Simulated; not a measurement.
Two states of EuAgAs

```
Eu As Ag
1.0
     4.48363    0.00000    0.00000
    -2.24182    3.88294    0.00000
     0.00000    0.00000    8.04890
Eu As Ag
2 2 2
Direct
  0.00000 0.00000 0.00000
  0.00000 0.00000 0.50000
  0.33330 0.66670 0.25000
  0.66660 0.33330 0.75000
  0.33330 0.66670 0.75000
  0.66660 0.33330 0.25000
```

Single point with PBE. Cutoff 420 eV, PAW datasets, 6×6×3 Γ-centred k mesh, fermi-dirac filling (width 0.1 eV).

State A: Eu1 up, Eu2 up (collinear spin). State B: Eu1 up, Eu2 down (collinear spin).

Task: Compare the two self-consistent states.

Result: State A is lower by 6.5 meV an atom at zero smearing. So small a gap isn't resolved on this mesh where a state is a metal.

```tsv
state	free energy (meV/atom)	largest moment in a small sphere (μB)	net moment (μB/cell)	gap on mesh (eV)	pressure (GPa)	largest force (eV/Å)
A	0.0	6.80	13.97	metal	1.7	0.00
B	6.2	6.79	0.00	metal	1.9	0.00
```

Origin: a database entry at a rescaled volume. Caveats: f shells without a U or exact exchange are poorly placed.

Of two timed runs behind this (inputs of 6 atoms), the shorter took 2.3 min of wall time and the longer 2.6 min, on one thread (processor not recorded). The program was a development build.
